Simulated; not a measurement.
Crystal: YbAs.

```
CELL_PARAMETERS angstrom
0.00000 2.84900 2.84900
2.84900 0.00000 2.84900
2.84900 2.84900 0.00000
ATOMIC_POSITIONS crystal
Yb 0.00000 0.00000 0.00000
As 0.50000 0.50000 0.50000
```

* Program: an electronic-structure code
* Task: relaxation of cell and atoms
* Functional: BPBE
* Potentials or basis: built-in PAW
* Cutoff: 420 eV (not typed: the program's choice for these potentials)
* k mesh: 8 × 8 × 8
* Occupations: fermi-dirac, width 0.05 eV
* Spin: collinear spin, ferromagnetic start
* Starting moments: [1.0, 0.0] μB

At the start: volume 23.12 Å³/atom.

Problem. How do energy, volume and symmetry change on relaxing?

Solution. It ends after 5 steps and the volume is 24.45 Å³/atom (+5.7 %); space group Fm-3m (No. 225, to 0.05 Å); moment 0.00 μB per cell.

Step by step:
| step | energy change (eV) | largest force (eV/Å) | volume (Å³) |
| --- | --- | --- | --- |
| 1 | 0.0000 | 0.0000 | 46.25 |
| 2 | -0.0155 | 0.0000 | 50.81 |
| 3 | -0.0282 | 0.0000 | 49.07 |
| 4 | -0.0283 | 0.0000 | 48.89 |
| 5 | -0.0287 | 0.0000 | 48.89 |

Final structure:
```
CELL_PARAMETERS angstrom
0.00000 2.90230 2.90230
2.90230 0.00000 2.90230
2.90230 2.90230 0.00000
ATOMIC_POSITIONS crystal
Yb 0.00000 0.00000 0.00000
As 0.50000 0.50000 0.50000
```

Caveat: the plane-wave basis is chosen anew once the cell has moved, so the energies of steps on either side of that aren't comparable; without U or exact exchange the f levels are misplaced, which can close gaps and shift moments and volumes; the PAW data sets come from PBE, with cores solved anew for the run's functional, which leaves a small shift of forces and pressure; the starting moments weren't kept.

Cost: the BPBE cell relaxation behind this (2 atoms in its input) took 12 s of wall time on 2 threads of AMD EPYC 7B13 (Zen 3), with a peak memory of 0.45 GiB. Launch command: `dft run input.yaml --threads 2 --pin off --max-ram 5120MiB --backend cpu --events-out ev --progress --plain --runs-dir out`. The host was shared, and the program was a development build.
